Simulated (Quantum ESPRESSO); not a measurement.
CaC2, 3 atoms in the cell. It takes space group I4/mmm (No. 139, tetragonal). The conventional cell has a = 3.869 Å, b = 3.869 Å, c = 6.404 Å, α = 90.00°, β = 90.00°, γ = 90.00°. Ca (site symmetry 4/mmm) is surrounded by 10 C at 2.58 to 2.81 Å. C (site symmetry 4mm) has 1 C at 1.25 Å as nearest neighbours. The cell comes from a database or a generator and needn't be the stable form of this composition.

| Quantity | Value |
| --- | --- |
| Program | Quantum ESPRESSO 7.5 |
| Task | dielectric tensor |
| Functional | PBEsol |
| Potentials or basis | GBRV 1.5 PBEsol |
| Cutoff | 612 eV |
| Density cutoff | 4898 eV |
| k mesh | 4 × 4 × 4, shifted |
| Occupations | fermi-dirac, width 0.05 eV |
| Spin | no spin polarisation |
| Mixing beta | 0.5 |
| Most SCF iterations | 120 |
| SCF threshold | 6e-10 Ry |

Potentials or basis: GBRV 1.5 PBEsol.

Command:

```bash
$ OMP_NUM_THREADS=1 pw.x -in pw.in > pw.out
$ OMP_NUM_THREADS=1 pw.x -in scf2.in > scf2.out
$ OMP_NUM_THREADS=1 ph.x -in ph.in > ph.out
```

Hardware: 1 thread of Intel(R) Xeon(R) Processor @ 2.50GHz (Skylake/Cascade Lake), with other jobs on the host.

Task: Estimate the wall time of this run.

Result: Run time: 2.8 min on 1 thread of Intel(R) Xeon(R) Processor @ 2.50GHz (Skylake/Cascade Lake), with other jobs on the host, peak memory 0.18 GiB. Counts: scf iterations 12, k pools 1, bands 15, k points 11, g dense 37269.
